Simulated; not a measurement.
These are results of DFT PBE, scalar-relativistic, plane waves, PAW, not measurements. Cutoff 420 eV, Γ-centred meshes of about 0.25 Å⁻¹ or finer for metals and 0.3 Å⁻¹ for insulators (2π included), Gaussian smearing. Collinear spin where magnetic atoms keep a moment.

These are static total energies at zero pressure.

Two forms of YbPO4 were relaxed alike.

A. (ferromagnetic moments up to 0.8 μB)

Space group Cmcm (No. 63). a = 6.953 Å, b = 6.152 Å, c = 6.922 Å, α = 90.00°, β = 90.00°, γ = 90.00°
| atom | site | symmetry | x | y | z |
| --- | --- | --- | --- | --- | --- |
| Yb | 4c | m2m | 0.5000 | 0.8666 | 0.2500 |
| P | 4c | m2m | 0.5000 | 0.3557 | 0.2500 |
| O | 8f | m.. | 0.5000 | 0.1996 | 0.4269 |
| O | 8g | ..m | 0.1788 | 0.9952 | 0.7500 |

B. (ferromagnetic moments up to 0.8 μB)

Space group I4_1/amd:1 (No. 141). a = 6.935 Å, b = 6.935 Å, c = 6.047 Å, α = 90.00°, β = 90.00°, γ = 90.00°
```
atom  site  symmetry       x       y       z
  Yb    4b      -4m2  0.5000  0.0000  0.2500
   P    4a      -4m2  0.0000  0.0000  0.0000
   O   16h       .m. 0.5000  0.1750  0.9108
```

Question: Which is lower in energy, and by how much?

Answer: B is lower, by 25 meV/atom. A has space group Cmcm (No. 63), 12.3 Å³/atom and no gap on its mesh; B has the zircon type, space group I4_1/amd (No. 141), 12.1 Å³/atom and no gap. Counting O atoms around P and Yb (those within 1.25 times the shortest such distance or 1.15 times the sum of covalent radii), A and B both have Yb 8, P 4. Both come from trial cells of a structure search. B has the structure into which a cell as deposited in COD relaxes.

The k mesh leaves some 4 meV/atom of noise in the energy of each metallic cell. No Hubbard U is applied to the open shell of Yb. Another magnetic order may lie lower. In such compounds a missing gap is often an artefact of a semilocal functional without U, since the open shell pins the Fermi level. Cells relaxed within their symmetry can be saddle points.

Run times: 3 of the runs behind this (PBE cell relaxation; inputs of 12 atoms) took 2.7 to 12 min of wall time each, on one thread of Intel Xeon 6975P-C (Granite Rapids). Launch command: `dft run input.yaml --threads 1 --pin off --max-ram 2560MiB --backend cpu --events-out ev --progress --plain --runs-dir out`. The hosts were shared with other jobs. The program was a development build.
